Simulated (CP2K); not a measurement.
# CdCl2 (R-3m) in CP2K: equation of state, part 2 of 2

CP2K 2026.2.

**3. Single point, PBEsol, 24.41 Å³/atom (volume scaled by 0.98)**

cdcl2_eos.inp

```
&GLOBAL
  PROJECT cdcl2_eos
  RUN_TYPE ENERGY_FORCE
  PRINT_LEVEL LOW
&END GLOBAL
&FORCE_EVAL
  METHOD QS
  STRESS_TENSOR ANALYTICAL
  &DFT
    BASIS_SET_FILE_NAME BASIS_MOLOPT_UZH
    POTENTIAL_FILE_NAME POTENTIAL_UZH
    WFN_RESTART_FILE_NAME previous-RESTART.kp
    &MGRID
      CUTOFF 450
      REL_CUTOFF 60
      NGRIDS 4
    &END MGRID
    &QS
      METHOD GPW
      EPS_DEFAULT 1.0E-10
    &END QS
    &KPOINTS
      SCHEME MONKHORST-PACK 8 8 8
      GAMMA_CENTERED T
      SYMMETRY T
      SYMMETRY_BACKEND SPGLIB
    &END KPOINTS
    &SCF
      SCF_GUESS RESTART
      EPS_SCF 1.0E-6
      MAX_SCF 100
      ADDED_MOS 12
      CHOLESKY OFF
      EPS_EIGVAL 1.0E-7
      &DIAGONALIZATION ON
        ALGORITHM STANDARD
      &END DIAGONALIZATION
      &MIXING ON
        METHOD BROYDEN_MIXING
        ALPHA 0.4
        BETA 1.5
        NBUFFER 8
      &END MIXING
      &SMEAR ON
        METHOD FERMI_DIRAC
        ELECTRONIC_TEMPERATURE [K] 580.226
      &END SMEAR
    &END SCF
    &XC
      &XC_FUNCTIONAL
        &GGA_X_PBE_SOL
        &END GGA_X_PBE_SOL
        &GGA_C_PBE_SOL
        &END GGA_C_PBE_SOL
      &END XC_FUNCTIONAL
    &END XC
    &PRINT
      &KPOINTS ON
      &END KPOINTS
      &MULLIKEN ON
      &END MULLIKEN
      &MO ON
        ENERGIES T
        OCCUPATION_NUMBERS T
        &EACH
          QS_SCF 0
        &END EACH
        ADD_LAST NUMERIC
      &END MO
    &END PRINT
  &END DFT
  &SUBSYS
    &CELL
      A 6.1882132323 0.0000000000 0.0000000000
      B 5.0065957431 3.6370292923 0.0000000000
      C 5.0065957431 1.6265695477 3.2530375927
      PERIODIC XYZ
    &END CELL
    &COORD
      SCALED
      Cd  0.0000000000 0.0000000000 0.0000000000
      Cl  0.7500000000 0.7500000000 0.7500000000
      Cl  0.2500000000 0.2500000000 0.2500000000
    &END COORD
    &KIND Cd
      BASIS_SET TZVP-MOLOPT-PBE-GTH-q12
      POTENTIAL GTH-PBE-q12
    &END KIND
    &KIND Cl
      BASIS_SET TZVP-MOLOPT-PBE-GTH-q7
      POTENTIAL GTH-PBE-q7
    &END KIND
    &PRINT
      &ATOMIC_COORDINATES ON
      &END ATOMIC_COORDINATES
      &CELL ON
      &END CELL
    &END PRINT
  &END SUBSYS
  &PRINT
    &FORCES ON
    &END FORCES
    &STRESS_TENSOR ON
    &END STRESS_TENSOR
  &END PRINT
&END FORCE_EVAL
```

Potentials or basis: POTENTIAL_UZH Cd GTH-PBE-q12, Cl GTH-PBE-q7; TZVP-MOLOPT-PBE-GTH basis.

On the command line:

```sh
> OMP_NUM_THREADS=1 cp2k.psmp -i cdcl2_eos.inp -o cdcl2_eos.out
```

It took 38 s on 1 thread of Arm Neoverse V1, shared host; peak memory 0.52 GiB.

The run converged. Its results:

```yaml
Free_energy: -2066.8234 eV
Pressure: 0.1 GPa
Largest_force: 0.102 eV/Å
Band_gap_on_the_k_mesh: 3.31 eV, indirect (least direct gap 3.55 eV)
Mulliken_charges: Cd +0.81; Cl -0.41 e
```

Caveat: Mulliken charges move with the basis; the potentials were made for another functional, which shifts forces and pressure; the cell's inner coordinates are idealised or old, which leaves forces on the atoms; the basis of atomic orbitals isn't converged, which shifts pressures, moduli and gaps.

**4. Single point, PBEsol, 25.40 Å³/atom (volume scaled by 1.02)**

cdcl2_eos.inp: that of step 3 with these lines changed.

```diff
@@ -73,5 +73,5 @@
     &CELL
-      A 6.1882132323 0.0000000000 0.0000000000
-      B 5.0065957431 3.6370292923 0.0000000000
-      C 5.0065957431 1.6265695477 3.2530375927
+      A 6.2712864099 0.0000000000 0.0000000000
+      B 5.0738063905 3.6858543035 0.0000000000
+      C 5.0738063905 1.6484053016 3.2967077378
       PERIODIC XYZ
```

On the command line:

```sh
> OMP_NUM_THREADS=1 cp2k.psmp -i cdcl2_eos.inp -o cdcl2_eos.out
```

Run time: 38 s. Hardware: 1 thread of Arm Neoverse V1, shared host; peak memory 0.53 GiB.

The run converged. Its results:

* Free energy: -2066.8066 eV
* Pressure: -1.8 GPa
* Largest force: 0.348 eV/Å
* Band gap on the k mesh: 3.17 eV, indirect (least direct gap 3.38 eV)
* Mulliken charges: Cd +0.82; Cl -0.41 e

Caveat: Mulliken charges move with the basis; the potentials were made for another functional, which shifts forces and pressure; the cell's inner coordinates are idealised or old, which leaves forces on the atoms; the basis of atomic orbitals isn't converged, which shifts pressures, moduli and gaps.

**5. Single point, PBEsol, 23.91 Å³/atom (volume scaled by 0.96)**

cdcl2_eos.inp: that of step 4 with these lines changed.

```diff
@@ -73,5 +73,5 @@
     &CELL
-      A 6.2712864099 0.0000000000 0.0000000000
-      B 5.0738063905 3.6858543035 0.0000000000
-      C 5.0738063905 1.6484053016 3.2967077378
+      A 6.1458268799 0.0000000000 0.0000000000
+      B 4.9723029152 3.6121173509 0.0000000000
+      C 4.9723029152 1.6154283108 3.2307558140
       PERIODIC XYZ
```

On the command line:

```sh
> OMP_NUM_THREADS=1 cp2k.psmp -i cdcl2_eos.inp -o cdcl2_eos.out
```

Wall time 40 s (1 thread of Arm Neoverse V1, shared host); peak memory 0.52 GiB.

Results (log left out):

```yaml
Free_energy: -2066.8168 eV
Pressure: 1.3 GPa
Largest_force: 0.037 eV/Å
Band_gap_on_the_k_mesh: 3.39 eV, indirect (least direct gap 3.62 eV)
Mulliken_charges: Cd +0.81; Cl -0.40 e
```

Caveat: Mulliken charges move with the basis; the potentials were made for another functional, which shifts forces and pressure; the cell's inner coordinates are idealised or old, which leaves forces on the atoms; the basis of atomic orbitals isn't converged, which shifts pressures, moduli and gaps.

**6. Single point, PBEsol, 25.90 Å³/atom (volume scaled by 1.04)**

cdcl2_eos.inp: that of step 5 with these lines changed.

```diff
@@ -73,5 +73,5 @@
     &CELL
-      A 6.1458268799 0.0000000000 0.0000000000
-      B 4.9723029152 3.6121173509 0.0000000000
-      C 4.9723029152 1.6154283108 3.2307558140
+      A 6.3120101900 0.0000000000 0.0000000000
+      B 5.1067541085 3.7097890930 0.0000000000
+      C 5.1067541085 1.6591095321 3.3181155308
       PERIODIC XYZ
```

Potentials or basis: POTENTIAL_UZH Cd GTH-PBE-q12, Cl GTH-PBE-q7; TZVP-MOLOPT-PBE-GTH basis.

On the command line:

```sh
> OMP_NUM_THREADS=1 cp2k.psmp -i cdcl2_eos.inp -o cdcl2_eos.out
```

Wall time 39 s (1 thread of Arm Neoverse V1, shared host); peak memory 0.53 GiB.

Results (log left out):

| Property | Result |
| --- | --- |
| Free energy | -2066.7854 eV |
| Pressure | -2.7 GPa |
| Largest force | 0.456 eV/Å |
| Band gap on the k mesh | 3.10 eV, indirect (least direct gap 3.29 eV) |
| Mulliken charges | Cd +0.82; Cl -0.41 e |

Caveat: Mulliken charges move with the basis; the potentials were made for another functional, which shifts forces and pressure; the cell's inner coordinates are idealised or old, which leaves forces on the atoms; the basis of atomic orbitals isn't converged, which shifts pressures, moduli and gaps.

**7. Single point, PBEsol, 23.41 Å³/atom (volume scaled by 0.94)**

cdcl2_eos.inp: that of step 6 with these lines changed.

```diff
@@ -73,5 +73,5 @@
     &CELL
-      A 6.3120101900 0.0000000000 0.0000000000
-      B 5.1067541085 3.7097890930 0.0000000000
-      C 5.1067541085 1.6591095321 3.3181155308
+      A 6.1028476634 0.0000000000 0.0000000000
+      B 4.9375304285 3.5868569626 0.0000000000
+      C 4.9375304285 1.6041312397 3.2081623768
       PERIODIC XYZ
```

Potentials or basis: POTENTIAL_UZH Cd GTH-PBE-q12, Cl GTH-PBE-q7; TZVP-MOLOPT-PBE-GTH basis.

On the command line:

```sh
> OMP_NUM_THREADS=1 cp2k.psmp -i cdcl2_eos.inp -o cdcl2_eos.out
```

cdcl2_eos.out:

```text

 CP2K| version string:                                       CP2K version 2026.2
 CP2K| Input file name                                             cdcl2_eos.inp

 GLOBAL| Force Environment number                                              1
 GLOBAL| Basis set file name                                    BASIS_MOLOPT_UZH
 GLOBAL| Potential file name                                       POTENTIAL_UZH
 GLOBAL| MM Potential file name                                     MM_POTENTIAL
 GLOBAL| Coordinate file name                                      __STD_INPUT__
 GLOBAL| Method name                                                        CP2K
 GLOBAL| Project name                                                  cdcl2_eos
 GLOBAL| Run type                                                   ENERGY_FORCE
 GLOBAL| FFT library                                                       FFTW3
 GLOBAL| Diagonalization library                                       ScaLAPACK
 GLOBAL| Cholesky decomposition library                                ScaLAPACK
 GLOBAL| DGEMM library                                                      BLAS
 GLOBAL| Direct generalized diagonalization requested                          F
[... 640 lines left out ...]
 !-----------------------------------------------------------------------------!

 ENERGY| Total FORCE_EVAL ( QS ) energy [hartree]            -75.953450540482081

 FORCES| Atomic forces [hartree/bohr]
 FORCES|   Atom     x               y               z               |f|
 FORCES|      1  6.62493897E-09  1.51440311E-09  1.37101050E-09   6.93274137E-09
 FORCES|      2  3.44671145E-03  1.11978573E-03  6.92055483E-04   3.68953665E-03
 FORCES|      3 -3.44671807E-03 -1.11978724E-03 -6.92056854E-04   3.68954355E-03
 FORCES| Sum    -1.01881611E-13  3.85980310E-14 -9.55091041E-14
 FORCES| Total atomic force                                       1.44884987E-13

 STRESS| Analytical stress tensor [bar]
 STRESS|                        x                   y                   z
 STRESS|      x        2.47005426967E+04  -8.73310287564E+02  -5.39727232823E+02
 STRESS|      y       -8.73310287564E+02   2.71048672535E+04  -1.75346235109E+02
 STRESS|      z       -5.39727232823E+02  -1.75346235109E+02   2.72802355194E+04
 STRESS| 1/3 Trace                                             2.63618818232E+04
 STRESS| Determinant                                           1.82346258097E+13

 STRESS| Eigenvectors and eigenvalues of the analytical stress tensor [bar]
 STRESS|                        1                   2                   3
 STRESS| Eigenvalues   2.43084466774E+04   2.73885926830E+04   2.73886061091E+04
 STRESS|      x           0.934185426404     -0.251673637272     -0.252899128898
 STRESS|      y           0.303503609117      0.933194496974      0.192441134040
 STRESS|      z           0.187571715213     -0.256531501224      0.948160556305
```

It took 46 s on 1 thread of Arm Neoverse V1, shared host; peak memory 0.52 GiB.

What came out:

* Free energy: -2066.7985 eV
* Pressure: 2.6 GPa
* Largest force: 0.190 eV/Å
* Band gap on the k mesh: 3.46 eV, indirect (least direct gap 3.70 eV)
* Mulliken charges: Cd +0.80; Cl -0.40 e

Caveat: Mulliken charges move with the basis; the potentials were made for another functional, which shifts forces and pressure; the cell's inner coordinates are idealised or old, which leaves forces on the atoms; the basis of atomic orbitals isn't converged, which shifts pressures, moduli and gaps.

**8. Single point, PBEsol, 26.40 Å³/atom (volume scaled by 1.06)**

cdcl2_eos.inp: that of step 7 with these lines changed.

```diff
@@ -73,5 +73,5 @@
     &CELL
-      A 6.1028476634 0.0000000000 0.0000000000
-      B 4.9375304285 3.5868569626 0.0000000000
-      C 4.9375304285 1.6041312397 3.2081623768
+      A 6.3522151606 0.0000000000 0.0000000000
+      B 5.1392820817 3.7334189600 0.0000000000
+      C 5.1392820817 1.6696773936 3.3392505944
       PERIODIC XYZ
```

On the command line:

```sh
> OMP_NUM_THREADS=1 cp2k.psmp -i cdcl2_eos.inp -o cdcl2_eos.out
```

Wall time 44 s (1 thread of Arm Neoverse V1, shared host); peak memory 0.53 GiB.

It converged, with:

* Free energy: -2066.7570 eV
* Pressure: -3.4 GPa
* Largest force: 0.555 eV/Å
* Band gap on the k mesh: 3.04 eV, indirect (least direct gap 3.21 eV)
* Mulliken charges: Cd +0.82; Cl -0.41 e

Caveat: Mulliken charges move with the basis; the potentials were made for another functional, which shifts forces and pressure; the cell's inner coordinates are idealised or old, which leaves forces on the atoms; the basis of atomic orbitals isn't converged, which shifts pressures, moduli and gaps.

**9. Equation of state, PBEsol**

Potentials or basis: POTENTIAL_UZH Cd GTH-PBE-q12, Cl GTH-PBE-q7; TZVP-MOLOPT-PBE-GTH basis.

No new run: the results of the series are fitted here.

Results:

```yaml
Equilibrium_volume: 24.46 Å³/atom
Bulk_modulus_at_fixed_shape_and_positions: 54 GPa
Pressure_derivative_of_the_bulk_modulus: 4.9
```

Energy against volume, from the lowest point:
```csv
volume (Å³/atom),energy (meV/atom)
23.409,8.29
23.907,2.20
24.405,0.00
24.903,1.26
25.401,5.59
25.899,12.64
26.397,22.11
```

Caveat: the cell was scaled at fixed shape and fractional positions, which overstates the stiffness of a crystal with free parameters, most of all of layers and chains; the potentials were made for another functional, which shifts forces and pressure; the cell's inner coordinates are idealised or old, which leaves forces on the atoms; the basis of atomic orbitals isn't converged, which shifts pressures, moduli and gaps.
